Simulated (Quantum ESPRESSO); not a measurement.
# KNbO3 (P4mm) in Quantum ESPRESSO: Wannier functions with PBEsol

Aim: the Wannier functions of KNbO3 with PBEsol.

Program: Quantum ESPRESSO 7.5. These are calculated values, not measurements. Logs are shortened: lines on timing, memory, paths and dates and some standing lists are left out, and cuts for length are marked.

## (1) Starting point

The structure is tetragonal, space group P4mm (No. 99). The conventional cell has a = 3.996 Å, b = 3.996 Å, c = 4.063 Å, α = 90.00°, β = 90.00°, γ = 90.00°. Nb (site symmetry 4mm) has 5 O at 1.85 to 2.00 Å as nearest neighbours. K (site symmetry 4mm) has 12 O at 2.79 to 2.91 Å as nearest neighbours. O (site symmetry 2mm) is surrounded by 2 Nb at 2.00 Å. Around O (site symmetry 4mm) lie 1 Nb at 1.85 Å.

Measurements of this composition are mostly on another form, of space group No. 38.

## (2) Wannier functions, PBEsol

The input, pw.in:

```
&CONTROL
  calculation = 'scf'
  prefix = 'pwscf'
  outdir = './tmp'
  pseudo_dir = './pseudo'
  tprnfor = .true.
  tstress = .true.
  disk_io = 'low'
/
&SYSTEM
  ibrav = 0
  nat = 5
  ntyp = 3
  ecutwfc = 84
  nbnd = 28
  occupations = 'smearing'
  smearing = 'fd'
  degauss = 0.00367493
/
&ELECTRONS
  conv_thr = 1d-09
  electron_maxstep = 120
  mixing_beta = 0.5
/
ATOMIC_SPECIES
Nb    92.9064 Nb.upf
K     39.0983 K.upf
O     15.9990 O.upf
CELL_PARAMETERS angstrom
   3.9960000000    0.0000000000    0.0000000000
   0.0000000000    3.9960000000    0.0000000000
   0.0000000000    0.0000000000    4.0630000000
ATOMIC_POSITIONS crystal
Nb     0.5000000000    0.5000000000    0.5000000000
K      0.0000000000    0.0000000000    0.0180000000
O      0.0000000000    0.5000000000    0.5400000000
O      0.5000000000    0.0000000000    0.5400000000
O      0.5000000000    0.5000000000    0.0440000000
K_POINTS automatic
4 4 4 0 0 0
```

The input, nscf.in:

```
&CONTROL
  calculation = 'nscf'
  prefix = 'pwscf'
  outdir = './tmp'
  pseudo_dir = './pseudo'
  disk_io = 'low'
/
&SYSTEM
  ibrav = 0
  nat = 5
  ntyp = 3
  ecutwfc = 84
  nbnd = 39
  occupations = 'smearing'
  smearing = 'fd'
  degauss = 0.00367493
  nosym = .true.
  noinv = .true.
/
&ELECTRONS
  conv_thr = 1d-09
  electron_maxstep = 120
  mixing_beta = 0.5
  diago_full_acc = .true.
/
ATOMIC_SPECIES
Nb    92.9064 Nb.upf
K     39.0983 K.upf
O     15.9990 O.upf
CELL_PARAMETERS angstrom
   3.9960000000    0.0000000000    0.0000000000
   0.0000000000    3.9960000000    0.0000000000
   0.0000000000    0.0000000000    4.0630000000
ATOMIC_POSITIONS crystal
Nb     0.5000000000    0.5000000000    0.5000000000
K      0.0000000000    0.0000000000    0.0180000000
O      0.0000000000    0.5000000000    0.5400000000
O      0.5000000000    0.0000000000    0.5400000000
O      0.5000000000    0.5000000000    0.0440000000
K_POINTS crystal
64
  0.00000000   0.00000000   0.00000000 1.56250000e-02
  0.00000000   0.00000000   0.25000000 1.56250000e-02
  0.00000000   0.00000000   0.50000000 1.56250000e-02
  0.00000000   0.00000000   0.75000000 1.56250000e-02
  0.00000000   0.25000000   0.00000000 1.56250000e-02
  0.00000000   0.25000000   0.25000000 1.56250000e-02
[... 56 lines left out ...]
  0.75000000   0.75000000   0.50000000 1.56250000e-02
  0.75000000   0.75000000   0.75000000 1.56250000e-02
```

The input, pw2wan.in:

```
&INPUTPP
  prefix = 'pwscf'
  outdir = './tmp'
  seedname = 'w'
  write_mmn = .true.
  write_amn = .true.
  scdm_proj = .true.
  scdm_entanglement = 'erfc'
  scdm_mu = 11.81
  scdm_sigma = 1
/
```

The input, bands.in:

```
&CONTROL
  calculation = 'bands'
  prefix = 'pwscf'
  outdir = './tmp'
  pseudo_dir = './pseudo'
  disk_io = 'low'
/
&SYSTEM
  ibrav = 0
  nat = 5
  ntyp = 3
  ecutwfc = 84
  nbnd = 39
  occupations = 'smearing'
  smearing = 'fd'
  degauss = 0.00367493
/
&ELECTRONS
  conv_thr = 1d-08
  electron_maxstep = 120
  mixing_beta = 0.5
  diago_full_acc = .true.
/
ATOMIC_SPECIES
Nb    92.9064 Nb.upf
K     39.0983 K.upf
O     15.9990 O.upf
CELL_PARAMETERS angstrom
   3.9960000000    0.0000000000    0.0000000000
   0.0000000000    3.9960000000    0.0000000000
   0.0000000000    0.0000000000    4.0630000000
ATOMIC_POSITIONS crystal
Nb     0.5000000000    0.5000000000    0.5000000000
K      0.0000000000    0.0000000000    0.0180000000
O      0.0000000000    0.5000000000    0.5400000000
O      0.5000000000    0.0000000000    0.5400000000
O      0.5000000000    0.5000000000    0.0440000000
K_POINTS crystal
121
  0.00000000   0.00000000   0.00000000 1
  0.00000000   0.04166700   0.00000000 1
  0.00000000   0.08333300   0.00000000 1
  0.00000000   0.12500000   0.00000000 1
  0.00000000   0.16666700   0.00000000 1
  0.00000000   0.20833300   0.00000000 1
[... 113 lines left out ...]
  0.50000000   0.50000000   0.45833300 1
  0.50000000   0.50000000   0.50000000 1
```

The input, w.win:

```
num_wann = 22
num_bands = 34
auto_projections = true
dis_num_iter = 0
num_iter = 400
conv_tol = 1.0d-9
conv_window = 4
num_print_cycles = 40
fermi_energy = 9.0459
bands_plot = true
write_hr = true
mp_grid = 4 4 4
exclude_bands = 1-5
begin unit_cell_cart
ang
  3.9960000000   0.0000000000   0.0000000000
  0.0000000000   3.9960000000   0.0000000000
  0.0000000000   0.0000000000   4.0630000000
end unit_cell_cart
begin atoms_frac
Nb   0.5000000000   0.5000000000   0.5000000000
K    0.0000000000   0.0000000000   0.0180000000
O    0.0000000000   0.5000000000   0.5400000000
O    0.5000000000   0.0000000000   0.5400000000
O    0.5000000000   0.5000000000   0.0440000000
end atoms_frac
begin kpoint_path
G   0.0000000000   0.0000000000   0.0000000000  X   0.0000000000   0.5000000000   0.0000000000
X   0.0000000000   0.5000000000   0.0000000000  M   0.5000000000   0.5000000000   0.0000000000
M   0.5000000000   0.5000000000   0.0000000000  G   0.0000000000   0.0000000000   0.0000000000
G   0.0000000000   0.0000000000   0.0000000000  Z   0.0000000000   0.0000000000   0.5000000000
Z   0.0000000000   0.0000000000   0.5000000000  R   0.0000000000   0.5000000000   0.5000000000
R   0.0000000000   0.5000000000   0.5000000000  A   0.5000000000   0.5000000000   0.5000000000
A   0.5000000000   0.5000000000   0.5000000000  Z   0.0000000000   0.0000000000   0.5000000000
X   0.0000000000   0.5000000000   0.0000000000  R   0.0000000000   0.5000000000   0.5000000000
M   0.5000000000   0.5000000000   0.0000000000  A   0.5000000000   0.5000000000   0.5000000000
end kpoint_path
bands_num_points = 12
begin kpoints
  0.00000000   0.00000000   0.00000000
  0.00000000   0.00000000   0.25000000
  0.00000000   0.00000000   0.50000000
  0.00000000   0.00000000   0.75000000
  0.00000000   0.25000000   0.00000000
  0.00000000   0.25000000   0.25000000
[... 56 lines left out ...]
  0.75000000   0.75000000   0.50000000
  0.75000000   0.75000000   0.75000000
end kpoints
```

Potentials or basis: PseudoDojo 0.4.1 SR PBEsol standard.

Started as:

```
$ OMP_NUM_THREADS=1 pw.x -in pw.in > pw.out
$ OMP_NUM_THREADS=1 pw.x -in nscf.in > nscf.out
$ wannier90.x -pp w
$ OMP_NUM_THREADS=1 pw2wannier90.x -in pw2wan.in > pw2wan.out
$ wannier90.x w
$ OMP_NUM_THREADS=1 pw.x -in bands.in > bands.out
```

pw.out:

```text
This program is part of the open-source Quantum ESPRESSO suite
     for quantum simulation of materials; please cite
[... 9 lines left out ...]
     --------------------
     sticks:   dense  smooth     PW     G-vecs:    dense   smooth      PW
     Sum        1533    1533    437                45553    45553    7117

     Using Slab Decomposition

     bravais-lattice index     =            0
     lattice parameter (alat)  =       7.5513  a.u.
     unit-cell volume          =     437.8188 (a.u.)^3
     number of atoms/cell      =            5
     number of atomic types    =            3
     number of electrons       =        40.00
     number of Kohn-Sham states=           28
     kinetic-energy cutoff     =      84.0000  Ry
     charge density cutoff     =     336.0000  Ry
     scf convergence threshold =      1.0E-09
     mixing beta               =       0.5000
     number of iterations used =            8  plain     mixing
     Exchange-correlation= PBESOL
                           (   1   4  10   8   0   0   0)

     celldm(1)=   7.551346  celldm(2)=   0.000000  celldm(3)=   0.000000
     celldm(4)=   0.000000  celldm(5)=   0.000000  celldm(6)=   0.000000

     crystal axes: (cart. coord. in units of alat)
               a(1) = (   1.000000   0.000000   0.000000 )
               a(2) = (   0.000000   1.000000   0.000000 )
               a(3) = (   0.000000   0.000000   1.016767 )

     reciprocal axes: (cart. coord. in units 2 pi/alat)
               b(1) = (  1.000000  0.000000  0.000000 )
               b(2) = (  0.000000  1.000000  0.000000 )
               b(3) = (  0.000000  0.000000  0.983510 )

     PseudoPot. # 1 for Nb read from file:
     Nb.upf
     Pseudo is Norm-conserving + core correction, Zval = 13.0
     Generated using ONCVPSP code by D. R. Hamann
     Using radial grid of 1660 points,  6 beta functions with:
                l(1) =   0
                l(2) =   0
                l(3) =   1
                l(4) =   1
                l(5) =   2
                l(6) =   2

     PseudoPot. # 2 for K  read from file:
     K.upf
     Pseudo is Norm-conserving + core correction, Zval =  9.0
     Generated using ONCVPSP code by D. R. Hamann
     Using radial grid of 2250 points,  6 beta functions with:
                l(1) =   0
                l(2) =   0
                l(3) =   1
                l(4) =   1
                l(5) =   2
                l(6) =   2

     PseudoPot. # 3 for O  read from file:
     O.upf
     Pseudo is Norm-conserving + core correction, Zval =  6.0
     Generated using ONCVPSP code by D. R. Hamann
     Using radial grid of  936 points,  5 beta functions with:
                l(1) =   0
                l(2) =   0
                l(3) =   1
                l(4) =   1
                l(5) =   2

     atomic species   valence    mass     pseudopotential
     Nb               13.00    92.90640     Nb( 1.00)
     K                 9.00    39.09830     K ( 1.00)
     O                 6.00    15.99900     O ( 1.00)

      8 Sym. Ops. (no inversion) found

   Cartesian axes

     site n.     atom                  positions (alat units)
         1        Nb     tau(   1) = (   0.5000000   0.5000000   0.5083834  )
         2        K      tau(   2) = (   0.0000000   0.0000000   0.0183018  )
         3        O      tau(   3) = (   0.0000000   0.5000000   0.5490541  )
         4        O      tau(   4) = (   0.5000000   0.0000000   0.5490541  )
         5        O      tau(   5) = (   0.5000000   0.5000000   0.0447377  )

     number of k points=    18  Fermi-Dirac smearing, width (Ry)=  0.0037
                       cart. coord. in units 2pi/alat
        k(    1) = (   0.0000000   0.0000000   0.0000000), wk =   0.0312500
        k(    2) = (   0.0000000   0.0000000   0.2458774), wk =   0.0625000
        k(    3) = (   0.0000000   0.0000000  -0.4917549), wk =   0.0312500
        k(    4) = (   0.0000000   0.2500000   0.0000000), wk =   0.1250000
        k(    5) = (   0.0000000   0.2500000   0.2458774), wk =   0.2500000
        k(    6) = (   0.0000000   0.2500000  -0.4917549), wk =   0.1250000
[... 10 lines left out ...]
        k(   17) = (  -0.5000000  -0.5000000   0.2458774), wk =   0.0625000
        k(   18) = (  -0.5000000  -0.5000000  -0.4917549), wk =   0.0312500

     Dense  grid:    45553 G-vectors     FFT dimensions: (  45,  45,  45)

     Initial potential from superposition of free atoms

     starting charge      39.9789, renormalised to      40.0000
     Starting wfcs are   27 randomized atomic wfcs +    1 random wfcs

     Self-consistent Calculation

     iteration #  1     ecut=    84.00 Ry     beta= 0.50
     Davidson diagonalization with overlap
     ethr =  1.00E-02,  avg # of iterations =  5.9

     total energy              =    -283.01984441 Ry
     estimated scf accuracy    <       2.25743917 Ry

     iteration #  2     ecut=    84.00 Ry     beta= 0.50
     Davidson diagonalization with overlap
     ethr =  5.64E-03,  avg # of iterations =  2.1
[... 64 lines left out ...]
     total energy              =    -283.87196653 Ry
     estimated scf accuracy    <          9.3E-09 Ry

     iteration # 12     ecut=    84.00 Ry     beta= 0.50
     Davidson diagonalization with overlap
     ethr =  2.33E-11,  avg # of iterations =  2.1

     End of self-consistent calculation

          k = 0.0000 0.0000 0.0000 (  5663 PWs)   bands (ev):

   -46.4654 -22.7099 -22.5827 -22.5827 -18.9494  -8.7923  -8.3390  -8.3136
    -2.5669  -2.5635  -2.5635   5.9578   5.9670   5.9670   6.6634   6.6634
     7.0986   7.2208   7.4247   7.4247   9.8094  10.4777  10.4777  13.7685
    13.8979  14.6681  16.0680  16.1894

          k = 0.0000 0.0000 0.2459 (  5662 PWs)   bands (ev):

   -46.4645 -22.7679 -22.5807 -22.5807 -18.9367  -8.7240  -8.3033  -8.0145
    -2.5487  -2.5487  -2.4921   4.4996   5.6458   5.6458   6.3565   6.3565
     6.5681   6.8800   7.4461   7.4461   9.8631  11.5075  11.5075  13.7816
    15.2563  15.9966  16.7329  16.9785
[... 36 lines left out ...]
          k = 0.0000-0.5000 0.2459 (  5688 PWs)   bands (ev):

   -46.4621 -22.7612 -22.7176 -22.5759 -18.9170  -8.5513  -8.0445  -7.4119
    -2.5419  -2.5078  -2.4964   3.1610   4.3166   4.6383   5.5173   5.5672
     6.6364   6.7782   6.8107   7.5358  11.5701  12.4221  12.8700  14.7738
    17.1053  17.7087  18.0907  18.1804

          k = 0.0000-0.5000-0.4918 (  5676 PWs)   bands (ev):

   -46.4612 -22.8165 -22.7141 -22.5740 -18.9126  -8.4605  -7.6024  -7.4422
    -2.5785  -2.5512  -2.4678   3.0194   3.3854   3.7332   5.1326   5.4425
     6.7945   6.8127   6.8182   8.0403  12.4408  12.5501  13.4186  15.0218
    17.8919  18.4098  18.5531  19.7033

          k = 0.2500 0.2500 0.0000 (  5682 PWs)   bands (ev):

   -46.4631 -22.7052 -22.6502 -22.6486 -18.9254  -8.6040  -7.9959  -7.8997
    -2.5813  -2.5273  -2.4737   4.4223   4.6126   5.1049   5.6539   5.9220
     6.3064   6.8657   7.0889   7.5947  11.2193  11.4640  11.9333  14.4779
    16.5632  16.5754  17.3748  17.5816
[... 22 lines left out ...]
          k = 0.2500-0.5000 0.2459 (  5690 PWs)   bands (ev):

   -46.4610 -22.7586 -22.7142 -22.6441 -18.9103  -8.1616  -7.8915  -7.4059
    -2.6686  -2.6068  -2.5210   3.1495   4.3558   4.3730   4.7351   4.7917
     5.4471   7.3024   7.4810   7.7626  12.0696  12.8183  12.9434  16.3316
    17.4021  17.7562  18.0051  18.7094

          k = 0.2500-0.5000-0.4918 (  5716 PWs)   bands (ev):

   -46.4600 -22.8137 -22.7112 -22.6419 -18.9048  -7.9502  -7.5620  -7.4035
    -2.6997  -2.6823  -2.6387   3.0289   3.3591   4.0442   4.4344   4.7390
     5.1526   7.5792   7.7234   8.0587  12.8658  12.8844  13.4735  16.7513
    17.6931  17.9038  17.9811  18.9823

          k =-0.5000-0.5000 0.0000 (  5744 PWs)   bands (ev):

   -46.4607 -22.7132 -22.7132 -22.6999 -18.9099  -8.4946  -7.4363  -7.4363
    -2.5851  -2.5851  -2.4692   2.9786   3.3789   3.7477   5.3123   5.3123
     6.6339   6.6846   6.6846   8.2482  12.5529  12.5529  13.4711  14.4961
    17.9767  18.5069  18.8989  19.5176

          k =-0.5000-0.5000 0.2459 (  5700 PWs)   bands (ev):

   -46.4598 -22.7559 -22.7108 -22.7108 -18.9035  -8.0395  -7.4005  -7.4005
    -2.7017  -2.7017  -2.6364   2.9849   3.3567   4.0483   4.7004   4.7004
     4.8706   7.5212   7.5212   8.2653  12.9510  12.9510  13.5058  16.3318
    17.9652  17.9652  17.9665  18.8894

          k =-0.5000-0.5000-0.4918 (  5704 PWs)   bands (ev):

   -46.4589 -22.8107 -22.7084 -22.7084 -18.8970  -7.5255  -7.3634  -7.3634
    -2.8183  -2.8183  -2.7921   2.9913   3.0553   3.7359   4.3422   4.3489
     4.3489   8.0756   8.0756   8.2825  13.5221  13.5221  13.5351  16.7498
    17.0219  17.0219  18.7956  18.8796

     the Fermi energy is     9.0589 ev

!    total energy              =    -283.87196653 Ry
     estimated scf accuracy    <          5.1E-10 Ry
     smearing contrib. (-TS)   =      -0.00000000 Ry
     internal energy E=F+TS    =    -283.87196653 Ry

     The total energy is F=E-TS. E is the sum of the following terms:
     one-electron contribution =     -72.79502616 Ry
     hartree contribution      =      57.74090364 Ry
     xc contribution           =     -63.37894447 Ry
     ewald contribution        =    -205.43889954 Ry

     convergence has been achieved in  12 iterations

     Forces acting on atoms (cartesian axes, Ry/au):

     atom    1 type  1   force =     0.00000000    0.00000000    0.00151886
     atom    2 type  2   force =     0.00000000    0.00000000   -0.00168700
     atom    3 type  3   force =     0.00000000    0.00000000    0.00049048
     atom    4 type  3   force =     0.00000000    0.00000000    0.00049048
     atom    5 type  3   force =     0.00000000    0.00000000   -0.00081281

     Total force =     0.002509     Total SCF correction =     0.000010

     Computing stress (Cartesian axis) and pressure

          total   stress  (Ry/bohr**3)                   (kbar)     P=      -23.71
  -0.00022746   0.00000000   0.00000000          -33.46        0.00        0.00
   0.00000000  -0.00022746   0.00000000            0.00      -33.46        0.00
   0.00000000   0.00000000  -0.00002854            0.00        0.00       -4.20

=------------------------------------------------------------------------------=
   JOB DONE.
=------------------------------------------------------------------------------=
```

It took 6.1 min on 1 thread of Intel Xeon Platinum 8375C at 2.90GHz (Ice Lake), shared host; peak memory 0.46 GiB.

What came out:

```
Free energy                   : -3862.2749 eV
Pressure                      : -2.4 GPa
Largest force                 : 0.043 eV/Å
Band gap on the k mesh        : 1.53 eV, indirect (least direct gap 2.38 eV)
Band gap along the path       : 1.53 eV, indirect (least direct gap 2.38 eV)
Total Wannier spread          : 42.16 Å² over 22 functions
RMS miss of the Wannier bands : 0.043 eV
```

Forces on the atoms (eV/Å):
```
Nb   0.000  0.000  0.039
K    0.000  0.000 -0.043
O    0.000  0.000  0.013
O    0.000  0.000  0.013
O    0.000  0.000 -0.021
```

Stress tensor (GPa, compression positive):
```
-3.35  0.00  0.00
 0.00 -3.35  0.00
 0.00  0.00 -0.42
```

Levels at the corners of the path, in eV from the valence-band top:
| point | band 16 | band 17 | band 18 | band 19 | band 20 | band 21 | band 22 | band 23 | band 24 | band 25 |
| --- | --- | --- | --- | --- | --- | --- | --- | --- | --- | --- |
| Γ | -1.62 | -1.18 | -1.06 | -0.86 | -0.86 | 1.53 | 2.20 | 2.20 | 5.49 | 5.62 |
| X | -2.22 | -2.12 | -1.61 | -1.54 | -1.18 | 2.29 | 4.12 | 4.25 | 5.55 | 7.70 |
| M | -2.97 | -1.65 | -1.60 | -1.60 | -0.03 | 4.27 | 4.27 | 5.19 | 6.21 | 9.69 |
| Γ | -1.62 | -1.18 | -1.06 | -0.86 | -0.86 | 1.53 | 2.20 | 2.20 | 5.49 | 5.62 |
| Z | -2.08 | -2.08 | -1.60 | -0.85 | -0.85 | 1.64 | 4.23 | 4.23 | 5.51 | 7.98 |
| R | -2.84 | -1.49 | -1.47 | -1.46 | -0.24 | 4.16 | 4.27 | 5.14 | 6.74 | 9.61 |
| A | -3.93 | -3.93 | -0.21 | -0.21 | 0.00 | 5.24 | 5.24 | 5.25 | 8.47 | 8.74 |
| Z | -2.08 | -2.08 | -1.60 | -0.85 | -0.85 | 1.64 | 4.23 | 4.23 | 5.51 | 7.98 |
| X | -2.22 | -2.12 | -1.61 | -1.54 | -1.18 | 2.29 | 4.12 | 4.25 | 5.55 | 7.70 |
| R | -2.84 | -1.49 | -1.47 | -1.46 | -0.24 | 4.16 | 4.27 | 5.14 | 6.74 | 9.61 |
| M | -2.97 | -1.65 | -1.60 | -1.60 | -0.03 | 4.27 | 4.27 | 5.19 | 6.21 | 9.69 |
| A | -3.93 | -3.93 | -0.21 | -0.21 | 0.00 | 5.24 | 5.24 | 5.25 | 8.47 | 8.74 |

Wannier functions:
```tsv
function	nearest atom	distance (Å)	spread (Å²)	on-site energy from the reference level (eV)
1	3 O	0.37	0.87	-6.58
2	4 O	0.38	0.86	-6.71
3	5 O	0.30	0.93	-5.44
4	3 O	0.33	0.73	-5.76
5	4 O	0.34	0.76	-5.74
6	5 O	0.35	0.69	-6.47
7	5 O	0.32	0.63	-5.65
8	5 O	0.34	0.71	-6.13
9	4 O	0.32	0.64	-6.05
10	3 O	0.32	0.63	-6.13
11	3 O	0.28	0.67	-4.92
12	4 O	0.28	0.63	-4.96
13	2 K	0.04	1.53	-9.99
14	2 K	0.13	3.61	-6.17
15	2 K	0.09	1.91	-9.35
16	1 Nb	0.01	1.21	1.62
17	1 Nb	0.01	1.19	1.63
18	1 Nb	0.03	1.23	1.63
19	1 Nb	0.07	3.35	4.59
20	1 Nb	0.14	2.80	3.89
21	2 K	0.29	7.25	1.14
22	2 K	1.42	9.32	5.91
```

Parts of the spread (Å²): invariant 27.90, diagonal 1.401, off-diagonal 12.86, total 42.16. Against the direct bands the interpolation misses by 43 meV (root mean square) and 375 meV at most, for states up to 1 eV over the reference level.
